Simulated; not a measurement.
## Settings compared: Rb2ReF6

The command:

```bash
dft run input.yaml --threads 1 --pin off --max-ram 2560MiB --backend cpu --events-out ev --progress --plain --runs-dir out
```

Input:

```yaml
crystal:
  lattice:
    - [6.08594671, 0.0, 0.0]
    - [-3.04297336, 5.27058056, 0.0]
    - [0.0, 0.0, 4.7911876]
  atoms:
    - { symbol: Re, position: [0.0, 0.0, 0.0] }
    - { symbol: F, position: [0.3151, 0.1576, 0.2231] }
    - { symbol: F, position: [0.8424, 0.1575, 0.2231] }
    - { symbol: F, position: [0.8425, 0.6849, 0.2231] }
    - { symbol: F, position: [0.1576, 0.3151, 0.7769] }
    - { symbol: F, position: [0.1575, 0.8424, 0.7769] }
    - { symbol: F, position: [0.6849, 0.8425, 0.7769] }
    - { symbol: Rb, position: [0.3333, 0.6667, 0.2971] }
    - { symbol: Rb, position: [0.6667, 0.3333, 0.7029] }
  symmetry: { tolerance: 0.0003 }
kpoints:
  mp_grid: { grid: [4, 4, 4], shift: [0, 0, 0] }
magnetization:
  spin_polarized: false
scf:
  occupations: { method: gaussian, width: 0.0717 }
hamiltonian:
  pseudopotentials: { kind: paw }
  xc: r2scan
basis:
  ecutwfc: 500
output:
  forces: true
  stress: true
  eigenvalues: true
```

Origin of the cell: a database entry, scaled a little.

Output of this run (shortened):

```
Warning: the atoms were moved onto the symmetric positions of the space group found under crystal.symmetry.tolerance 3.0e-4 (fractional; no operation is sought that the atoms, as they stand i […]
Pseudopotentials: kind: paw
Pseudopotential: Re, paw, valence charge 15, recommended cutoff 500 eV (meta_gga), Re.paw
Pseudopotential: F, paw, valence charge 7, recommended cutoff 500 eV (meta_gga), F.paw
Pseudopotential: Rb, paw, valence charge 9, recommended cutoff 500 eV (meta_gga), Rb.paw
Functional definition: r2SCAN
  exchange = r2scan_x(k0 = k0, k1 = k1, a1 = a1)
  correlation = r2scan_c
Crystal: 9 atoms, lattice volume = 153.684 Å³
Basis set: ecut = 500 eV, 3881 PW (Γ), exchange–correlation on 180×180×144 points (64 copies of the dense FFT grid, shifted against one another)
Bands: 47, of which v1, the nominal top of the filled ones, is band 38 counted from 1 (37 counted from 0)
[… 12 lines left out …]
Initial density: superposition of atomic densities (neutral atoms: chi_scale 0, normalization atom), corrected by the library's trained network
Functional: x = r2scan, c = r2scan; τ floored in thin density (d = 2e-4 eV/Å³)
SCF iter   1: F=—  HF=-22300.876251 eV  Δρ=8.34e-3  dr2=1.05e-1  dr2_τ=3.14e-1  defer=17
SCF iter   2: F=—  HF=-22301.037000 eV  Δρ=7.21e-3  dr2=8.88e-2  dr2_τ=3.39e-3  defer=42
SCF iter   3: F=—  HF=-22301.041920 eV  Δρ=1.36e-2  dr2=1.65e-1  dr2_τ=1.56e-2  defer=42
SCF iter   4: F=—  HF=-22301.034324 eV  Δρ=5.38e-3  dr2=6.29e-2  dr2_τ=1.02e-3  defer=42
SCF iter   5: F=—  HF=-22301.030729 eV  Δρ=4.03e-3  dr2=4.37e-2  dr2_τ=4.42e-4  defer=42
SCF iter   6: F=—  HF=-22301.024742 eV  Δρ=2.42e-3  dr2=1.92e-2  dr2_τ=1.37e-4  defer=42
SCF iter   7: F=—  HF=-22301.020467 eV  Δρ=7.84e-4  dr2=6.89e-4  dr2_τ=7.74e-5  defer=42
SCF iter   8: F=—  HF=-22301.020448 eV  Δρ=1.12e-4  dr2=1.80e-5  dr2_τ=2.31e-6  defer=42
SCF iter   9: F=—  HF=-22301.020377 eV  Δρ=2.99e-5  dr2=1.73e-6  dr2_τ=1.43e-7  defer=42
SCF iter  10: F=—  HF=-22301.020377 eV  Δρ=1.78e-5  dr2=2.42e-7  dr2_τ=3.80e-8  defer=42
SCF iter  11: F=-22301.020377 eV  HF=-22301.020377 eV  Δρ=1.12e-5  dr2=7.87e-8  dr2_τ=9.42e-9
SCF 1 converged in 11 iterations: F = -22301.020377 eV  dr2 = 7.87e-8
SCF converged after 11 iterations
Free energy (F): -22301.020377 eV
Harris-Foulkes:  -22301.020377 eV  (|F-HF|=1.67e-8)
Internal energy: -22300.927551 eV  (E = F + TS)
E sigma→0 (E₀):  -22300.973964 eV
Entropy (-TS):   -0.092826 eV (-10.314 meV/atom)
Fermi energy:    6.300059 eV
--- Per-component energies (eV) ---
  E_band       = -749.532804
  E_kinetic    = 2168.550403
  E_local      = -6947.689616  (includes V_loc(G=0)·N_el)
  E_nonlocal   = 833.083413
  E_hartree    = 2537.817764
  E_xc         = -1107.775282
  E_vxc        = -1333.925094  (∫ρ·V_xc dr)
  E_paw        = -15175.627569  (= ΣΔE_a)
  E_vpaw       = -630.642466  (= ΣTr[D̂ρ^β])
  E_aug_tail   = 0.006179  (compensation charges beyond the density's cutoff)
  E_vtau       = 85.447206  (kinetic-family band-sum trace: ∫τ·v_τ [+ j·A + Jᵃ·Aᵃ] dr)
  E_ewald      = -4608.339767
  E_core_change = -0.953075  (= ΣΔE_core)
  E_smearing   = -0.092826  (= −TS)
  Σ components = -22301.020377   (vs F -22301.020377, Δ=0.00e0)
--- Forces (eV/Å), atoms counted from 1 ---
  atom   1  Re    -0.000000    -0.000000     0.000000
[… 3 lines left out …]
  atom   5  F      0.000000    -0.260428     0.187673
  atom   6  F     -0.225537     0.130214     0.187673
  atom   7  F      0.225537     0.130214     0.187673
  atom   8  Rb     0.000000    -0.000000    -0.026761
  atom   9  Rb    -0.000000     0.000000     0.026761
  max |Σ_I F_I| component: 5.55e-17 eV/Å
--- Stress (GPa, compression-positive) ---
       -2.484793       0.000000       0.000000
        0.000000      -2.484793      -0.000000
        0.000000      -0.000000      -2.185867
  P = ⅓ Tr σ = -2.3852 GPa (-23.852 kbar)
```

The same input was run again with these changes:

1. `kpoints.mp_grid.grid` [4, 4, 4] → [1, 1, 1]; `magnetization` { spin_polarized: false } → { spin_polarized: true } (starts: flip); typed moments: none
2. `basis.xc_grid` default → 4; `scf.occupations.method` gaussian → methfessel_paxton; `scf.occupations.width` 0.0717 → 0.001
3. `scf.convergence.dr2_threshold` default → 1.0e-06; `scf.n_extra_bands` default → 2
4. `kpoints.mp_grid.grid` [4, 4, 4] → [6, 6, 6]; `scf.eigensolver.kind` default → davidson; `basis.precision` default → f64

```
 run        end  SCF iterations  P (GPa)  max force component (eV/Å)  gap on mesh (eV)  moment (μB)  ΔE(σ→0) (meV/atom)
base  converged              11    -2.39                       0.260                 –            –                   0
   1  converged              14    -0.64                       0.380              2.72         3.00             -151.63
   2  converged               8    -2.49                       0.265                 –            –                1.21
   3  converged              10    -2.39                       0.260                 –            –                0.00
   4  converged              11    -2.39                       0.261                 –            –               -0.11
```

Energies are compared only where functional, datasets, charge and starting cell are the same.

Not properties of the system: run 1 (too coarse or loose: `kpoints.mp_grid.grid` = [1, 1, 1]).

Caveats of the base run: no moments, though an odd count or open d shells may carry them; no spin-orbit coupling, though heavy elements are present; the k mesh is coarse if the cell is a metal.

Run 1: one start, so the magnetic state may not be the lowest; spin is on but no moment was typed.
Run 3: the SCF threshold is loose for forces.

The base run took 21 s on 1 thread of Arm Neoverse V1 (shared host), peak memory 0.73 GiB, from the program's own first density.
